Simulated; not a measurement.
# Fermi surface of NbRu (Pm-3m)

```
Nb Ru
1.0
     3.16042    0.00000    0.00000
     0.00000    3.16042    0.00000
     0.00000    0.00000    3.16042
Nb Ru
1 1
Direct
  0.00000 0.00000 0.00000
  0.50000 0.50000 0.50000
```

Level of theory, where no other is named: r²SCAN, all-electron LAPW, scalar-relativistic. k mesh 10×10×10, fine mesh 16×16×16, Fermi-Dirac smearing of 0.100 eV, basis error target 1 meV/atom. The cell was relaxed by PAW under this functional.

Levels and slopes are solved on a 16×16×16 mesh, and each state is taken as quadratic over its cell.

Task: What is the density of states at the Fermi level, and which bare Sommerfeld coefficient follows?

Result: N(E_F) = 1.63 states/eV/atom (both spins), so γ = (π²/3) k_B² N(E_F) = 3.84 mJ/(mol-atom K²) without electron-phonon or spin-fluctuation enhancement.

Task: What Drude plasma energy and σ/τ do the band velocities give?

Result: (ħω_p,α)² = (e²/ε₀VN_k) Σ_nkσ (∂E/∂k_α)² δ(E − E_F) gives ħω_p = (6.49, 6.49, 6.49) eV along x, y, z, and σ/τ = ε₀ω_p² = 8.61×10²⁰ Ω⁻¹m⁻¹s⁻¹ along x. Weighted by the density of states, the mean Fermi speed is 0.344×10⁶ m/s; the surface has an area of 29 Å⁻² for each spin direction.

Task: Which bands cross the Fermi level, and what do they carry?

Result: 

| band | filled part | N (states/eV/cell) | speed (10⁶ m/s) | 5th to 95th percentile | area (Å⁻²) | filling |
| --- | --- | --- | --- | --- | --- | --- |
| 1 | 0.99 | 0.166 | 0.393 | 0.15 to 0.92 | 1.69 | nearly full |
| 2 | 0.41 | 2.04 | 0.347 | 0.09 to 0.71 | 18.3 | partly filled |
| 3 | 0.10 | 0.995 | 0.319 | 0.16 to 0.53 | 8.21 | partly filled |
| 4 | 0.00 | 0.0603 | 0.549 | 0.45 to 0.70 | 0.855 | nearly empty |

Task: Map the plane k₃ = 0 of the mesh: how many bands lie under the Fermi level at each point, counted from the least on the plane?

Result: k₁ runs to the right and k₂ upwards, each from −½ to ½ with 0 in the middle (the axes needn't be at right angles):
```
0112233343332211
1112233222332211
2222222222222222
3222212222212222
3332111111111233
3332211111112233
3322211111112223
4422211111112224
3322211111112223
3332211111112233
3332111111111233
3222212222212222
2222222222222222
1112233222332211
0112233343332211
0012333343333210
```

Task: On PAW files the program sums the optical response inside the mesh cells, interband lines and its own Drude term. Where does ε₁ rise through zero (a sharp plasmon if ε₂ is small there), and how much light is reflected?

Result: 

```
Fine mesh                         : 16, 16, 16
Window top                        : 30 eV
Line width                        : 0.1 eV
Drude damping                     : 0.1 eV
ε₁ rises through zero at x        : 1.64, 10.51, 17.69, 21.39, 22.31 eV
ε₂ there x                        : 19.48, 0.87, 2, 0.84, 0.97
Plasma energy (x, y, z)           : 6.265, 6.265, 6.265 eV
Reflectivity at 1 eV, x-polarised : 0.7864
Reflectivity at 2 eV, x-polarised : 0.4934
Reflectivity at 3 eV, x-polarised : 0.6172
```

The plasma energy here is the program's own sum at the run's smearing; it differs from the value above by up to 3 %, through mesh and smearing.

Task: What does PAW give for the same cell?

Result: N(E_F) = 1.63 states/eV/atom and ħω_p,x = 6.50 eV.

Keep in mind: large density of states at the Fermi level, a magnetic or distorted state may lie lower; these sums move with the mesh, by several per cent and more for small sheets; frozen-core PAW files fitted under PBE, their cores solved anew for the functional of the run.

Timing: of two timed runs behind this (r2SCAN band structure; inputs of 2 atoms), the shorter took 67 s of wall time and the longer 75 s, on one thread of AMD EPYC 9R45 (Zen 5). Launch command: `dft run input.yaml --threads 1 --pin off --max-ram 3072MiB --backend cpu --events-out ev --progress --plain --runs-dir out`. The hosts were shared with other jobs. The program was a development build.
